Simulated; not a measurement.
## TaS2: equation of state with BLYP

The system is TaS2.

```xyz
6
Lattice="3.3385 0.0000 0.0000 -1.6693 2.8912 0.0000 0.0000 0.0000 12.5511" Properties=species:S:1:pos:R:3 pbc="T T T"
Ta    0.0000    0.0000    9.4133
Ta    0.0000    0.0000    3.1378
S     0.0000    1.9275    4.6874
S     1.6693    0.9637   10.9630
S     1.6693    0.9637    7.8637
S     0.0000    1.9275    1.5881
```

The cell is a database's computed one.

| Item | Value |
| --- | --- |
| Program | unnamed code |
| Task | equation of state |
| Functional | BLYP |
| Potentials or basis | built-in PAW |
| Cutoff | 420 eV |
| Density cutoff | 1680 eV |
| k mesh | 9 × 9 × 3 |
| Occupations | fermi-dirac, width 0.05 eV |
| Spin | no spin polarisation |

- Equilibrium volume: 21.35 Å³/atom (rough: see the caveat)
- Bulk modulus at fixed shape and positions: 110 GPa (rough)

Energy against volume, from the lowest point:
```csv
volume (Å³/atom),energy (meV/atom)
18.980,111.43
19.384,73.97
19.788,45.08
20.191,23.94
20.595,9.82
20.999,2.04
21.403,0.00
```

All runs of the series together: 20 s on 2 threads of Arm Neoverse V1 (shared host).

Caveat: the potentials were made for another functional, which shifts forces and pressure; the minimum lies near or beyond the end of the volumes run; the cell was scaled at fixed shape and fractional positions, which overstates the stiffness of a crystal with free parameters, most of all of layers and chains; this functional lacks dispersion, which binds the layers, so the pressure and a relaxed spacing across them are unreliable. Spin-orbit coupling is left out, which matters for the levels of Ta.
